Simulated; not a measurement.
TaNO: field gradients at two levels of theory

Cell: a structure deposited in the COD whose atoms were relaxed with PBE, the cell held.

```cif
data_TaNO
_symmetry_space_group_name_H-M 'P2_1/c'
_symmetry_Int_Tables_number 14
_cell_length_a 4.9900
_cell_length_b 5.0500
_cell_length_c 5.2000
_cell_angle_alpha 90.000
_cell_angle_beta 99.800
_cell_angle_gamma 90.000
loop_
_atom_site_label
_atom_site_type_symbol
_atom_site_symmetry_multiplicity
_atom_site_Wyckoff_symbol
_atom_site_fract_x
_atom_site_fract_y
_atom_site_fract_z
Ta Ta 4 e 0.2938 0.0456 0.2159
N N 4 e 0.4428 0.7559 0.4798
O O 4 e 0.0621 0.3258 0.3467
```

One atom of each set is listed.

First run. Computed with an electronic-structure code: DFT, PBE, plane waves and PAW, scalar-relativistic, 420 eV cutoff, Γ-centred 6×6×6 k-points, Fermi–Dirac smearing 0.02 eV.

```tsv
site	V_zz (10²¹ V/m²)	η
Ta	-13.25	0.80
N	1.12	0.48
O	-2.94	0.87
```

Second run. The same atoms and settings, except that the functional is r2SCAN and the cutoff is 500 eV.

Task: Given the first result, estimate the second.

Result: 

```
site    V_zz     η  change of V_zz
  Ta  -13.12  0.81           +0.13
   N    1.09  0.52           -0.03
   O   -3.09  0.90           -0.15
```

The largest change of V_zz is on O, from -2.94 to -3.09. The whole tensor moves most on Ta, by 0.30 along its most changed direction. In per cent, |V_zz| changes by -1 on Ta, -3 on N, +5 on O (all sites that start above 0.5).

Without spin–orbit coupling the gradients at and beside Ta can be off by some per cent, at some sites by more. With these PAW files V_zz is typically within 2 to 3 % of all-electron values, but misses above 10 % occur on Ta.

Of two timed runs behind this (inputs of 12 atoms), the shorter needed 28 s of wall time and the longer 47 s, on 4 threads of Arm Neoverse V1. Launch command: `dft run input.yaml --threads 4 --pin off --max-ram 8192MiB --backend cpu --events-out ev --progress --plain --runs-dir out`. The hosts were shared, so the times are rough. The program was a development build.
